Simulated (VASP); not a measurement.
**CaTl: single point with PBE**

The system is CaTl.

```
CELL_PARAMETERS angstrom
3.84700 0.00000 0.00000
0.00000 3.84700 0.00000
0.00000 0.00000 3.84700
ATOMIC_POSITIONS crystal
Ca 0.00000 0.00000 0.00000
Tl 0.50000 0.50000 0.50000
```

```
Program             : VASP 6.6.1
Task                : single point
Functional          : PBE
Potentials or basis : VASP PAW PBE potentials, release 64 (Ca_sv, Tl_d)
Cutoff              : 520 eV
k mesh              : 6 × 6 × 6
Occupations         : gaussian, width 0.1 eV
Spin                : no spin polarisation
```

The pressure is 1.6 GPa and the band gap on the k mesh is none (metal or under the smearing width).

Levels at points of the mesh, in eV from the Fermi level:
```
           k point  band 9  band 10  band 11  band 12  band 13  band 14
(0.00, 0.00, 0.00)  -11.52    -8.55     1.15     1.15     2.89     2.89
(0.50, 0.00, 0.00)  -11.51    -6.87    -3.53     1.38     1.53     1.53
(0.50, 0.50, 0.00)  -11.36    -5.99    -1.50    -1.50     0.76     3.08
(0.50, 0.50, 0.50)  -11.35    -4.42    -1.53    -1.53    -1.53     3.71
```

Run time: 25 s on 1 thread of Intel(R) Xeon(R) 6975P-C (Granite Rapids) (shared host), peak memory 0.16 GiB.

Spin-orbit coupling is left out, which matters for the levels of Tl.
